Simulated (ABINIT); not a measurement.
## HgSe in ABINIT: the effect of functional

HgSe:

```xyz
2
Lattice="0.0000 2.9046 2.9046 2.9046 0.0000 2.9046 2.9046 2.9046 0.0000" Properties=species:S:1:pos:R:3 pbc="T T T"
Hg    0.0000    0.0000    0.0000
Se    2.9046    2.9046    2.9046
```

Measurements of this composition are mostly on another form, of space group No. 216.

Alike in all runs:

```yaml
Program: ABINIT 10.8.3 (patched build)
Task: single point
Potentials_or_basis: JTH PAW PBE v2.0
Cutoff: 626 eV
k_mesh: 8 × 8 × 8
Occupations: fermi-dirac, width 0.05 eV
Spin: no spin polarisation
```

| functional | pressure (GPa) |
| --- | --- |
| PBE | -0.4 |
| LDA | -6.2 |
| PBEsol | -4.2 |
| RPBE | 1.9 |
| BLYP | ? |
| AM05 | -3.7 |
| revPBE | 1.2 |
| PW91 | -0.5 |
| WC | -4.0 |

Task: What does the run with functional BLYP give?

Result: Pressure 4.5 GPa.

Caveats: the PAW data sets were made with another functional, which shifts forces and pressure a little (some runs).

Timing: 9 timed runs behind this (inputs of 2 atoms) needed 58 to 95 s of wall time each (median 75 s), on one thread of Arm Neoverse N1. Of these: PBE single point, 58 s; PBEsol single point, 95 s. Each time covers all that its run computed. The hosts were shared with other jobs.
